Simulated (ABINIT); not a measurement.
Here is an ABINIT 10.8.3 (patched build) calculation.

The input run.abi:

```
# Pseudopotentials
pp_dirpath "./"
pseudos "Ni.GGA_PBE-JTH.xml, O.GGA_PBE-JTH.xml"

# Structure
acell 5.2889312074 5.2889312075 8.7272711388
rprim
     1.0000000000     0.0000000000     0.0000000000
    -0.5000000000     0.8660254038     0.0000000000
     0.0000000000     0.0000000000     1.0000000000
ntypat 2
znucl 28 8
natom 3
typat 1 2 2
xcart
     0.0000000000     0.0000000000     4.3636355694
    -0.0000000003     3.0535658566     2.5654773512
     2.6444656040     1.5267829280     6.1617937875

# Plane-wave basis
ecut 41.0
pawecutdg 63.0
pawxcdev 0

# k points
kptopt 1
ngkpt 7 7 4
nshiftk 1
shiftk 0.0 0.0 0.0

# Exchange and correlation
ixc -116133

# Bands and occupations
nband 20
occopt 3
tsmear 0.00183747

# Spin
nsppol 2
spinat
     0.0000000000     0.0000000000     1.0000000000
     0.0000000000     0.0000000000     0.0000000000
     0.0000000000     0.0000000000     0.0000000000

# DFT+U
usepawu 1
lpawu 2 -1
upawu 6.0 0.0 eV
jpawu 0.0 0.0 eV

# SCF cycle
nstep 100
tolvrs 1.0e-9

# Output
iomode 3
prtwf 0
prtden 0
prteig 0
prtebands 0
enunit 2
```

Potentials or basis: JTH PAW PBE v2.0.

The run is started by

```console
$ abinit run.abi > log 2>&1
```

Problem. Estimate the band gap on the k mesh.

Solution. 1.53 eV, indirect (least direct gap 1.70 eV).

Problem. Estimate the pressure.

Solution. -4.6 GPa.

Problem. Estimate the net moment.

Solution. 0.00 μB per cell.

Problem. Predict the largest force.

Solution. 0.374 eV/Å.

Stress tensor (GPa, compression positive):
```
-5.35  0.00  0.00
 0.00 -5.35  0.00
 0.00  0.00 -3.00
```

Caveat: the PAW data sets were made with another functional, which shifts forces and pressure a little; an odd mesh through Γ misses points on the zone boundary, where band edges often lie. The state reached can hang on the start; a lower one may exist.

The PBEsol+U single point behind this (3 atoms in its input) needed 4.5 min on one thread of AMD EPYC 7R43 (Zen 3). The host was shared, so the time is rough.
